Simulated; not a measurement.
Input and command of a calculation (plane waves; scalar-relativistic PAW potentials unless the input names others):

```yaml
crystal:
  lattice:
    - [1.5580235524, 0.8995253174, 5.7305172069]
    - [-1.5580235524, 0.8995253174, 5.7305172069]
    - [0.0, -1.7990506347, 5.7305172069]
  atoms:
    - { symbol: Cu, position: [0.0, 0.0, 0.0] }
    - { symbol: Rh, position: [0.5, 0.5, 0.5] }
    - { symbol: O, position: [0.1072432469, 0.1072432469, 0.1072432469] }
    - { symbol: O, position: [0.8927567531, 0.8927567531, 0.8927567531] }
kpoints:
  mp_grid: { grid: [12, 12, 12] }
hamiltonian:
  xc: pbe
scf:
  occupations: { method: gaussian, width: 0.02 }
  convergence: { dr2_threshold: 1.0e-06 }
output:
  forces: true
  eigenvalues: true
  stress: true
relax:
  adjacent_minimum: "off"
  f_tol: 0.01
  max_steps: 30
  cell: { stress_tol: 0.1, fix: [volume] }
```

```bash
dft run input.yaml --threads 1 --pin off --max-ram 2560MiB --backend cpu --events-out ev --progress --plain --runs-dir out
```

Abridged log:
```
Warning: scf.convergence.dr2_threshold = 1e-6 eV is looser than this run's default, which is 1e-7 eV or tighter. The error in the forces grows as the threshold's square root, so leave the key out unless less accurate forces are enough
Warning: relax.cell: scf.convergence.dr2_threshold = 1e-6 eV is looser than the 1.6e-9 eV advised for a relaxation that steers and ends on the stress (1e-10 eV for each atom of the cell: 4, times the square of relax.cell.stress_tol = 0.1 GPa over its default 0.05). ...
Pseudopotentials: kind: paw
Pseudopotential: Cu, paw, valence charge 19, recommended cutoff 420 eV (normal)
Pseudopotential: Rh, paw, valence charge 17, recommended cutoff 420 eV (normal)
Pseudopotential: O, paw, valence charge 6, recommended cutoff 420 eV (normal)
Functional definition: PBE
Crystal: 4 atoms, lattice volume = 48.187 Å³
Basis set: ecut = 420 eV, 955 PW (Γ), FFT grids on a1−a3, a2−a3, a3, exchange–correlation on 48×48×90 points (8 copies of the dense FFT grid, shifted against one another)
Bands: 29, of which v1, the nominal top of the filled ones, is band 24 counted from 1 (23 counted from 0)
Symmetry: 12 space group operations
Space group: R-3m (ITA 166), of the structure as read, at distance tolerance 3.6e-5 Å
k-points: 189 of 1728
Initial density: superposition of atomic densities (neutral atoms: chi_scale 0, normalization atom), corrected by the library's trained network
Initial wavefunctions: pseudopotential atomic-orbital guess
Functional: x = pbe(κ = 0.804, μ = 0.21951497), c = pbe(β = 0.06672455)
SCF iter   1: F=—  HF=-14160.469119 eV  |F-HF|=—  |Δ(HF+E_count)|=         —  Δρ=5.68e-3  dr2=2.11e-2  ethr=1.77e-3  ⟨swp⟩=6.1  Hψ=21062  notcnv=0
SCF iter   2: F=—  HF=-14160.484194 eV  |F-HF|=—  |Δ(HF+E_count)|=   1.51e-2  Δρ=1.56e-2  dr2=1.16e-1  ethr=4.39e-5  ⟨swp⟩=2.8  Hψ=11390  notcnv=0  defer=189
SCF iter   3: F=—  HF=-14160.467896 eV  |F-HF|=—  |Δ(HF+E_count)|=   1.63e-2  Δρ=1.74e-3  dr2=7.32e-4  ethr=4.39e-5  ⟨swp⟩=2.2  Hψ=10103  notcnv=0  defer=189
SCF iter   4: F=—  HF=-14160.467785 eV  |F-HF|=—  |Δ(HF+E_count)|=   1.11e-4  Δρ=7.12e-4  dr2=7.09e-5  ethr=1.52e-6  ⟨swp⟩=2.0  Hψ=8621  notcnv=0  defer=189
SCF iter   5: F=—  HF=-14160.467866 eV  |F-HF|=—  |Δ(HF+E_count)|=   8.10e-5  Δρ=4.59e-4  dr2=9.35e-5  ethr=1.48e-7  ⟨swp⟩=2.1  Hψ=8309  notcnv=0  defer=189
SCF iter   6: F=—  HF=-14160.467856 eV  |F-HF|=—  |Δ(HF+E_count)|=   9.44e-6  Δρ=1.12e-4  dr2=4.78e-6  ethr=1.48e-7  ⟨swp⟩=2.0  Hψ=7907  notcnv=0  defer=189
SCF iter   7: F=-14160.467856 eV  HF=-14160.467856 eV  |F-HF|=3.36e-8  |Δ(HF+E_count)|=   1.35e-7  Δρ=2.62e-5  dr2=2.16e-7  ethr=2.08e-9  ⟨swp⟩=7.4  Hψ=22771  notcnv=0
SCF 1 converged in 7 iterations: F = -14160.467856 eV  dr2 = 2.16e-7
relax step   1: F+E_penalty+E_count = -14160.46785621 eV  Δ(F+E_penalty+E_count) = +0.000e0 eV  max|allowed force component| = 1.616e-1 eV/Å  Δτ_max = 0.0000 Å  P = -0.490 GPa  Ω = 48.187 Å³  fix = [volume]  reactions: volume -0.490 GPa (7 SCF iters, accepted)
Basis set: ecut = 420 eV, 949 PW (Γ), FFT grids on a1−a3, a2−a3, a3, exchange–correlation on 48×48×90 points (8 copies of the dense FFT grid, shifted against one another)
Initial density: handed on by an earlier stage of this run
Initial wavefunctions: those handed on with the density
SCF iter   1: F=—  HF=-14160.469745 eV  |F-HF|=—  |Δ(HF+E_count)|=         —  Δρ=2.01e-3  dr2=1.07e-3  ethr=1.90e-6  ⟨swp⟩=2.6  Hψ=25287  notcnv=0
   ...
SCF iter   5: F=-14160.469723 eV  HF=-14160.469723 eV  |F-HF|=1.58e-7  |Δ(HF+E_count)|=   1.51e-6  Δρ=5.33e-5  dr2=2.50e-7  ethr=2.08e-9  ⟨swp⟩=3.0  Hψ=20491  notcnv=0
SCF 3 converged in 5 iterations: F = -14160.469723 eV  dr2 = 2.50e-7
relax step   3: F+E_penalty+E_count = -14160.46972283 eV  Δ(F+E_penalty+E_count) = -1.733e-4 eV  max|allowed force component| = 1.239e-2 eV/Å  Δτ_max = 0.0031 Å  P = -0.053 GPa  Ω = 48.187 Å³  energy of the carried Pulay correction = -2.966e-17 eV  fix = [volume]  reactions: volume -0.053 GPa (5 SCF iters, accepted)
SCF iter   1: F=—  HF=-14160.469786 eV  |F-HF|=—  |Δ(HF+E_count)|=         —  Δρ=2.00e-4  dr2=1.06e-5  ethr=2.22e-8  ⟨swp⟩=3.0  Hψ=25475  notcnv=0
SCF iter   2: F=—  HF=-14160.469737 eV  |F-HF|=—  |Δ(HF+E_count)|=   4.83e-5  Δρ=3.03e-4  dr2=3.61e-5  ethr=2.21e-8  ⟨swp⟩=2.0  Hψ=9964  notcnv=0
SCF iter   3: F=—  HF=-14160.469732 eV  |F-HF|=—  |Δ(HF+E_count)|=   5.71e-6  Δρ=9.57e-5  dr2=2.78e-6  ethr=2.21e-8  ⟨swp⟩=2.0  Hψ=9635  notcnv=0
SCF iter   4: F=-14160.469731 eV  HF=-14160.469731 eV  |F-HF|=6.63e-7  |Δ(HF+E_count)|=   1.25e-7  Δρ=4.59e-5  dr2=7.79e-7  ethr=2.08e-9  ⟨swp⟩=2.7  Hψ=18751  notcnv=0
SCF 4 converged in 4 iterations: F = -14160.469731 eV  dr2 = 7.79e-7
relax step   4: F+E_penalty+E_count = -14160.46973077 eV  Δ(F+E_penalty+E_count) = -7.943e-6 eV  max|allowed force component| = 4.888e-3 eV/Å  Δτ_max = 0.0003 Å  P = -0.078 GPa  Ω = 48.187 Å³  fix = [volume]  reactions: volume -0.078 GPa (4 SCF iters, accepted)
Initial wavefunctions: pseudopotential atomic-orbital guess (no wavefunctions were taken with the density)
SCF iter   1: F=—  HF=-14160.469674 eV  |F-HF|=—  |Δ(HF+E_count)|=         —  Δρ=1.63e-4  dr2=1.06e-6  ethr=9.10e-8  ⟨swp⟩=3.0  Hψ=35685  notcnv=0
SCF iter   2: F=—  HF=-14160.469711 eV  |F-HF|=—  |Δ(HF+E_count)|=   3.77e-5  Δρ=9.69e-5  dr2=1.56e-6  ethr=2.21e-9  ⟨swp⟩=2.0  Hψ=8507  notcnv=0
SCF iter   3: F=-14160.469741 eV  HF=-14160.469724 eV  |F-HF|=1.72e-5  |Δ(HF+E_count)|=   1.27e-5  Δρ=6.04e-5  dr2=1.02e-7  ethr=2.08e-9  ⟨swp⟩=3.0  Hψ=19669  notcnv=0
SCF 5 converged in 3 iterations: F = -14160.469741 eV  dr2 = 1.02e-7
SCF converged after 3 iterations
Free energy (F): -14160.469741 eV
Harris-Foulkes:  -14160.469724 eV  (|F-HF|=1.72e-5)
Internal energy: -14160.469741 eV  (E = F + TS)
E sigma→0 (E₀):  -14160.469741 eV
Fermi energy:    12.290825 eV
--- Forces (eV/Å), atoms counted from 1 ---
  atom   1  Cu     0.00000000     0.00000000     0.00000000
  atom   2  Rh     0.00000000     0.00000000     0.00000000
  atom   3  O      0.00000000     0.00000000    -0.00502636
  atom   4  O      0.00000000     0.00000000     0.00502636
--- Stress (GPa, compression-positive) ---
       -0.029974       0.000000       0.000000
        0.000000      -0.029974       0.000000
        0.000000       0.000000      -0.176306
  P = ⅓ Tr σ = -0.0788 GPa (-0.788 kbar)
--- Relaxed structure (4 steps of the walk, 4 accepted, 1 SCFs on fresh bases) ---
  F+E_penalty+E_count = -14160.46974119 eV   max|allowed force component| = 5.026e-3 eV/Å   (the final SCF, on the basis selected at the relaxed cell)
  cell:  # Å, volume = 48.1873 Å³
    - [1.56113278, 0.90132043, 5.70771352]
    - [-1.56113278, 0.90132043, 5.70771352]
    - [0.0, -1.80264087, 5.70771352]
  atoms:
    - { symbol: Cu, position: [0.0, 0.0, 0.0] }
    - { symbol: Rh, position: [0.50000000, 0.50000000, 0.50000000] }
    - { symbol: O, position: [0.10786848, 0.10786848, 0.10786848] }
    - { symbol: O, position: [0.89213151, 0.89213151, 0.89213151] }
```

Apart from outputs and empty bands, the input differs from a reference run on usual settings in scf.convergence.dr2_threshold: not typed → 1e-06; hamiltonian.xc: "r2scan" → "pbe"; basis.ecutwfc: 500 → not typed. The reference, at the same start, ended its own course with pressure -4.83 GPa, largest force 0.000 eV/Å, gap on the mesh 0.98 eV. This run converged in 25 SCF iterations over all its steps (reference: 41) with a total energy on another zero, pressure -0.08 GPa, largest force 0.005 eV/Å, gap on the mesh 0.68 eV.

It took 50 s on 1 thread of AMD EPYC 7R43 64-Core Processor (Zen 3) (shared host), peak memory 0.57 GiB.